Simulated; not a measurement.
Crystal: CrBr2.

```
Br Cr
1.0
     3.74467   -1.83106    0.00000
     3.74467    1.83106    0.00000
    -0.72685    0.00000    6.46595
Br Cr
2 1
Direct
  0.35423 0.35423 0.76677
  0.64577 0.64577 0.23323
  0.00000 0.00000 0.00000
```

The cell is a database's computed one.

Base run:

| Quantity | Value |
| --- | --- |
| Program | unnamed code |
| Functional | PBEsol |
| Potentials or basis | all-electron LAPW, scalar-relativistic |
| Cutoff | 250 eV |
| Density cutoff | 999 eV |
| Basis error allowed | 0.002 eV/atom |
| k mesh | 8 × 8 × 4 |
| Occupations | fermi-dirac, width 0.05 eV |
| Spin | collinear spin, ferromagnetic start |
| Starting moments | [0.0, 0.0, 3.0] μB |
| Hubbard terms | Cr d U = 8 eV |

Its results: band gap on the k mesh 2.46 eV, indirect (least direct gap 2.63 eV); pressure 1.0 GPa; net moment 4.00 μB per cell; site moments Br -0.08; Cr +3.84 μB; largest force 0.295 eV/Å.

The run is repeated on the same cell with these changes: hubbard terms from Cr d U = 8 eV to Cr d U = 6 eV. What comes out?

Band gap on the k mesh 2.10 eV, indirect (least direct gap 2.31 eV); pressure 0.2 GPa; net moment 4.00 μB per cell; site moments Br -0.08; Cr +3.82 μB; largest force 0.147 eV/Å.

Caveats: the magnetic state may not be the lowest; U is the effective U less J, on atomic orbitals that reach past the spheres; this functional lacks dispersion, which binds the layers, so the pressure and a relaxed spacing across them are unreliable.

A k mesh can miss the band edges.

Not every run made on this cell is shown here.

Time and hardware: of two timed runs behind this (inputs of 3 atoms), the shorter took 2.7 min of wall time and the longer 2.8 min, on 4 threads of Arm Neoverse V1. Launch command: `dft run input.yaml --threads 4 --pin off --max-ram 12288MiB --backend cpu --events-out ev --progress --plain --runs-dir out`. The hosts were shared, and the program was a development build.
